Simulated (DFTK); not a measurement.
HfS2 in DFTK: the effect of functional

The system is HfS2.

```
CELL_PARAMETERS angstrom
3.63966 0.00000 0.00000
-1.81983 3.15204 0.00000
0.00000 0.00000 6.05556
ATOMIC_POSITIONS crystal
Hf 0.00000 0.00000 0.00000
S 0.33333 0.66667 0.23605
S 0.66667 0.33333 0.76395
```

The cell is a database's computed one.

Alike in all runs:

| Quantity | Value |
| --- | --- |
| Program | DFTK 0.8.2 |
| Task | single point |
| Potentials or basis | SG15 1.2 (PBE) |
| Cutoff | 1225 eV |
| k mesh | 7 × 7 × 4 |
| Occupations | fermi-dirac, width 0.05 eV |
| Spin | no spin polarisation |

```csv
functional,gap on the mesh (eV),pressure (GPa),largest force (eV/Å)
LDA,1.01,-4.5,0.25
PBE,?,?,?
PBEsol,1.13,-1.0,0.05
RPBE,1.32,5.0,0.42
BLYP,1.23,4.6,0.32
AM05,1.15,-0.6,0.01
WC,1.15,-0.8,0.06
```

Task: What does the run with functional PBE give?

Result: gap on the mesh 1.21 eV; pressure 2.0 GPa; largest force 0.23 eV/Å.

Caveats: spin-orbit coupling is left out, which moves the levels of the heavy elements; an odd mesh through Γ misses points on the zone boundary, where band edges often lie; the potentials were made for another functional, which shifts forces and pressure (some runs); this functional lacks dispersion, which binds the layers, so the pressure and a relaxed spacing across them are unreliable (some runs).

Wall-clock times with 3 atoms in the input: PBEsol single point, 7.6 min; LDA single point, 7.7 min; WC single point, 7.8 min; PBE single point, 7.9 min; BLYP single point, 8 min; AM05 single point, 8.1 min; RPBE single point, 8.2 min. They ran on one thread of Intel Xeon Platinum 8259CL (Skylake/Cascade Lake). Launch command: `julia --threads=1 run.jl`. This isn't a like-for-like benchmark. The hosts were shared with other jobs.
